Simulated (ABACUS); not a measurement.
The system is LaBi.

```
Bi La
1.0
     0.00000    3.28250    3.28250
     3.28250    0.00000    3.28250
     3.28250    3.28250    0.00000
Bi La
1 1
Direct
  0.50000 0.50000 0.50000
  0.00000 0.00000 0.00000
```

```yaml
Program: ABACUS 3.10.1
Task: single point
Functional: PBE
Potentials_or_basis: PseudoDojo NC SR 0.4.1 PBE standard
Cutoff: 1510 eV
Density_cutoff: 6041 eV
Basis: plane waves
k_mesh: 7 × 7 × 7
Occupations: fermi-dirac, width 0.05 eV
Spin: no spin polarisation
```

On this cell: pressure 2.2 GPa; largest force zero by symmetry; band gap on the k mesh none (metal or under the smearing width).

The same run follows on a disturbed copy (atoms moved at random, drawn with an rms of 0.05 Å):

```xyz
2
Lattice="0.0000 3.2825 3.2825 3.2825 0.0000 3.2825 3.2825 3.2825 0.0000" Properties=species:S:1:pos:R:3 pbc="T T T"
Bi    3.2264    3.2087    3.2929
La    0.0027    0.0030    0.0284
```

Task: What does the disturbed cell give?

Result: The energy (extrapolated to zero smearing) moves by +9.0 meV/atom; pressure 2.4 GPa; largest force 0.367 eV/Å; band gap on the k mesh none (metal or under the smearing width).

Forces on the atoms (eV/Å):
```
Bi   0.219  0.287  0.067
La  -0.219 -0.287 -0.067
```

Stress tensor (GPa, compression positive):
```
 2.37 -0.12 -0.03
-0.12  2.52 -0.04
-0.03 -0.04  2.19
```

Caveats: spin-orbit coupling is left out, which moves the levels of the heavy elements.

Cost: of two timed runs behind this (PBE single point; inputs of 2 atoms), the shorter needed 22 s of wall time and the longer 3.3 min, on 4 MPI ranks of Intel Xeon Platinum 8488C (Sapphire Rapids). Launch command: `OMP_NUM_THREADS=1 mpirun -np 4 abacus > log`. The hosts were shared with other jobs, which can slow a run.
